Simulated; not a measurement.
## KYO2 under changes of volume

One of the cells (16.022 Å³/atom); the others are scaled copies at fixed shape and fractional positions:

```
Y K O
1.0
     1.72825    0.99780    6.19410
    -1.72825    0.99780    6.19410
     0.00000   -1.99561    6.19410
Y K O
1 1 2
Cartesian
  0.0000 0.0000 9.2911
  0.0000 0.0000 0.0000
  0.0000 0.0000 14.3320
  0.0000 0.0000 4.2503
```

The cell comes from a database or a generator and needn't be the stable form of this composition.

```yaml
Program: an electronic-structure code
Functional: PBE
Potentials_or_basis: built-in PAW
Cutoff: "420 eV (not typed: the program's choice for these potentials)"
k_mesh: 9 × 9 × 9
Occupations: fermi-dirac, width 0.05 eV
Spin: no spin polarisation
```

```csv
volume (Å³/atom),energy over the lowest point (meV/atom),pressure (GPa),gap on the mesh (eV),largest force (eV/Å)
15.061,35.82,9.6,4.15,0.517
15.381,19.42,6.8,4.14,0.356
15.702,8.32,4.3,4.12,0.207
16.022,2.03,2.0,4.11,0.069
16.343,0.00,0.0,4.09,0.059
16.663,1.86,-1.8,4.06,0.178
16.983,?,?,?,?
```

Q: What does the run at 16.983 Å³/atom give?

A: Energy over the lowest point 7.22 meV/atom; pressure -3.5 GPa; gap on the mesh 3.95 eV; largest force 0.288 eV/Å.

Worked out: A Birch-Murnaghan fit of order 3 (a polynomial in V^(-2/3)) to the other rows has its minimum at 16.34 Å³/atom with B0 = V·E''(V) = 98 GPa and B' = 4.4 at fixed shape and positions, which overstates the stiffness. It gives 7.16 meV/atom at 16.983 Å³/atom, against the run's 7.22, and -dE/dV = -3.5 GPa, against -3.5. A parabola through the other rows of the gap, of slope -1.52 eV per unit of ln V there, extrapolates to 4.04 eV, against the run's 3.95.

Energies are extrapolated to zero smearing.

Caveats: odd divisions of the mesh miss points on the zone boundary, where band edges often lie, so the gap on the mesh can be too wide.

A mesh can miss the band edges. Spin-orbit coupling on Y is left out.

Timing: 7 timed runs behind this (PBE single point; inputs of 4 atoms) needed 5 to 7.6 s of wall time each (median 6.9 s), on 2 threads of Arm Neoverse N1. Launch command: `dft run input.yaml --threads 2 --pin off --max-ram 5120MiB --backend cpu --events-out ev --progress --plain --runs-dir out`. The hosts were shared, so the times are rough. The program was a development build.
